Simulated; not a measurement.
Crystal: CaC2.

```
Ca C
1.0
    -1.93430    1.93430    3.20211
     1.93430   -1.93430    3.20211
     1.93430    1.93430   -3.20211
Ca C
1 2
Direct
  0.00000 0.00000 0.00000
  0.40211 0.40211 0.00000
  0.59789 0.59789 0.00000
```

The cell comes from a database or a generator and needn't be the stable form of this composition.

Base run:

| Property | Result |
| --- | --- |
| Program | unnamed code |
| Functional | r2SCAN0 form with a typed share of exact exchange |
| Potentials or basis | built-in PAW |
| Cutoff | 500 eV (not typed: the program's choice for these potentials) |
| k mesh | 6 × 6 × 6 |
| Occupations | fermi-dirac, width 0.05 eV |
| Spin | no spin polarisation |

Its results: band gap on the k mesh 2.41 eV, indirect (least direct gap 3.51 eV); pressure -0.7 GPa; largest force 0.439 eV/Å.

Question: After a change of settings the same cell gave: band gap on the k mesh 5.49 eV, indirect (least direct gap 6.60 eV); pressure -2.2 GPa; largest force 1.534 eV/Å. Which change was it?
A. share of exact exchange from 0.1 to 0
B. share of exact exchange from 0.1 to 0.15
C. share of exact exchange from 0.1 to 0.5
D. share of exact exchange from 0.1 to 0.35

Answer: C.

Caveats: the PAW data sets come from PBE, with cores solved anew for the run's functional, which leaves a small shift of forces and pressure; the thresholds are loose for stress; forces of over 1 eV/Å show positions far from the minimum, so gaps and moduli don't describe the material at rest (some runs).

Cost: 6 timed runs behind this (inputs of 3 atoms) took 1.6 to 34 s of wall time each (median 26 s), on 2 threads of Arm Neoverse V2. Among them: r2SCAN0 single point, 27 s. Launch command: `dft run input.yaml --threads 2 --pin off --max-ram 5632MiB --backend cpu --events-out ev --progress --plain --runs-dir out`. The hosts were shared, so the times are rough. The program was a development build.
